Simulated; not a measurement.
**What moves the pressure of CsH?**

```yaml
crystal:
  lattice:
    - [0.00000, 3.18800, 3.18800]
    - [3.18800, 0.00000, 3.18800]
    - [3.18800, 3.18800, 0.00000]
  atoms:
    - { symbol: Cs, position: [0.00000, 0.00000, 0.00000] }
    - { symbol: H, position: [0.50000, 0.50000, 0.50000] }
```

Atoms are numbered in the order listed.

The cell is COD entry 9008622, as deposited and not checked against the literature; nothing was relaxed.

Theory: DFT, PBE, all-electron LAPW, scalar-relativistic.

Numerical set-up: a Γ-centred 8×8×8 k mesh, Fermi–Dirac smearing of 0.02 eV, basis error target 0.5 meV/atom, no spin polarisation.

Spin–orbit coupling is off unless a change turns it on.

In this reference run the pressure is 0.3 GPa (positive in compression). Each change below is made alone, on the same k mesh, with fractional coordinates held unless an atom is moved; x, y and z are the Cartesian axes.

Problem. One change shifts the pressure by -0.8 GPa. Which?
A. functional pbesol
B. volume scaled by 0.97
C. functional lda
D. spin-orbit coupling on

Solution. A. The others give: spin-orbit coupling on, 0.0 GPa; functional lda, -1.5 GPa; volume scaled by 0.97, +0.3 GPa.

Run times: 5 timed runs behind this (inputs of 2 atoms) took 2.3 to 14 s of wall time each (median 5.1 s), on one thread (processor not recorded). The program was a development build.
